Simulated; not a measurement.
Crystal: CdS.

```xyz
2
Lattice="4.2612 0.0000 0.0000 -2.1306 3.6903 0.0000 0.0000 0.0000 5.8042" Properties=species:S:1:pos:R:3 pbc="T T T"
Cd    0.0000    0.0000    2.5695
S     2.1306    1.2301    2.5208
```

Measurements of this composition are mostly on another form, of space group No. 186.

* Program: an electronic-structure code
* Task: relaxation of cell and atoms
* Functional: revPBE
* Dispersion: D4
* Potentials or basis: built-in PAW
* Cutoff: 420 eV (not typed: the program's choice for these potentials)
* k mesh: 7 × 7 × 5
* Occupations: fermi-dirac, width 0.05 eV
* Spin: no spin polarisation

At the start: volume 45.64 Å³/atom.

**Question.** How do energy, volume and symmetry change on relaxing?

**Answer.** It ends after 20 steps and the volume is 20.42 Å³/atom (-55.3 %); space group P-6m2 (No. 187, to 0.05 Å).

The path:
| step | energy change (eV) | largest force (eV/Å) | volume (Å³) |
| --- | --- | --- | --- |
| 1 | 0.0000 | 0.0001 | 91.27 |
| 2 | -0.0041 | 0.0034 | 89.59 |
| 3 | -0.0132 | 0.0113 | 84.74 |
| 4 | -0.0282 | 0.0163 | 80.27 |
| 5 | -0.0483 | 0.0188 | 76.34 |
| 6 | -0.0691 | 0.0288 | 71.68 |
| 7 | -0.0909 | 0.0414 | 67.16 |
| 8 | -0.1089 | 0.0608 | 62.91 |
| 9 | -0.1120 | 0.1105 | 58.49 |
| 10 | -0.1359 | 0.1195 | 59.32 |
| 11 | -0.1590 | 0.0312 | 58.87 |
| 12 | -0.1908 | 0.0683 | 54.57 |
| 13 | -0.2174 | 0.0534 | 50.71 |
| 14 | -0.2607 | 0.1961 | 46.54 |
| 15 | -0.3313 | 0.1949 | 44.29 |
| 16 | -0.3732 | 0.1981 | 40.11 |
| 17 | -0.3777 | 0.1691 | 40.96 |
| 18 | -0.4132 | 0.0168 | 40.88 |
| 19 | -0.4137 | 0.0024 | 40.84 |
| 20 | -0.4107 | 0.0024 | 40.84 |

Final structure:
```cif
data_structure
_symmetry_space_group_name_H-M 'P 1'
_symmetry_Int_Tables_number 1
_cell_length_a 3.7105
_cell_length_b 3.7105
_cell_length_c 3.4250
_cell_angle_alpha 90.000
_cell_angle_beta 90.000
_cell_angle_gamma 120.000
_cell_volume 40.84
loop_
_atom_site_label
_atom_site_type_symbol
_atom_site_fract_x
_atom_site_fract_y
_atom_site_fract_z
_atom_site_occupancy
Cd1 Cd 0.00000 0.00000 0.68874 1
S1 S 0.66667 0.33333 0.18826 1
```

Caveat: the volume moved by over 15 %; the plane-wave basis is chosen anew once the cell has moved, so the energies of steps on either side of that aren't comparable; pairwise dispersion overbinds metals, which lowers pressure and volume; the PAW data sets come from PBE, with cores solved anew for the run's functional, which leaves a small shift of forces and pressure.

Timing: the revPBE+D4 cell relaxation behind this (2 atoms in its input) needed 64 s on 2 threads of Arm Neoverse V1, with a peak memory of 0.39 GiB. Command: `dft run input.yaml --threads 2 --pin off --max-ram 5632MiB --backend cpu --events-out ev --progress --plain --runs-dir out`. The host was shared with other jobs. The program was a development build.
